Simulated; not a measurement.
A crystal relaxed with r2SCAN in a plane-wave code has space group P4_2/mnm (No. 136) and a = 4.761 Å, c = 3.200 Å.

```csv
atom,site,x,y,z
Xx,2a,0.0000,0.0000,0.0000
O,4g,0.8059,0.8059,0.5000
```

The r2SCAN gap is direct at Γ: 1.77 eV. With HSE06 the gap is 2.84 eV and direct, at Γ. Meshes: r2SCAN 6×6×6, HSE06 4×4×4. r2SCAN's ε∞ is 4.4, 4.0 and 4.0 along x, y and z.

Task: Which element is Xx?
A. Ti
B. Zr
C. Hf
D. Sn

Result: D. Xx is Sn: a 12-atom cell of SnO2 (P4_2/mnm) from a materials database. Sn is surrounded by 6 O at 2.06–2.07 Å; O is surrounded by 3 Sn at 2.06–2.07 Å.

No spin polarisation and no zero-point or thermal motion.

The runs are scalar-relativistic, without spin-orbit coupling.

The meshes of the hybrids are coarse, so their gaps aren't converged to the digits shown.

For a response run the program warns that the ground state's bands aren't all converged, so ε∞ carries an extra error.

Cost: 7 timed runs behind this (inputs of 12 atoms) took 10 to 66 s of wall time each (median 22 s), on one NVIDIA H100 GPU, with 2 threads of AMD EPYC 7R13 (Zen 3). The hosts were shared, so the times are rough. The program was a development build.
